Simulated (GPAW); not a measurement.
## TePd in GPAW: the effect of target pressure

Crystal: TePd.

```xyz
4
Lattice="4.1521 0.0000 0.0000 -2.0760 3.5958 0.0000 0.0000 0.0000 5.6719" Properties=species:S:1:pos:R:3 pbc="T T T"
Te    2.0761    1.1986    4.2539
Te    0.0000    2.3972    1.4180
Pd    0.0000    0.0000    2.8359
Pd    0.0000    0.0000    0.0000
```

Alike in all runs:

| Quantity | Value |
| --- | --- |
| Program | GPAW 26.7.0 |
| Task | relaxation of cell and atoms |
| Functional | PBEsol |
| Potentials or basis | PAW data sets generated in the run's folder for this functional |
| Cutoff | 600 eV |
| Basis | pw |
| k mesh | 5 × 5 × 3 |
| Occupations | fermi-dirac, width 0.05 eV |
| Spin | no spin polarisation |

Each run relaxes the cell or the atoms first.

```tsv
target pressure	target pressure	relaxed volume (Å³/atom)
0 GPa	-	20.93
2 GPa	2 GPa	?
5 GPa	5 GPa	20.14
10 GPa	10 GPa	19.48
20 GPa	20 GPa	18.47
30 GPa	30 GPa	17.69
```

**Question.** What does the run with target pressure 2 GPa give?

**Answer.** Relaxed volume 20.60 Å³/atom.

Worked out: In Murnaghan's law V^(-B') rises as a straight line in P. The other rows fit best with B' = 4.7, V0 = 20.94 Å³/atom and B0 = 117 GPa, which gives 20.59 Å³/atom at 2 GPa, against the run's 20.60.

Caveats: all runs use coarse meshes; the real-space grid changes only in steps as the cell moves; the volume moved by over 15 % at a fixed basis, so the end points are rough (some runs).

Cost: 6 timed runs behind this (PBEsol cell relaxation; inputs of 4 atoms) needed 2.2 to 3.9 min of wall time each (median 3.5 min), on one thread of Arm Neoverse V1. The hosts were shared with other jobs.
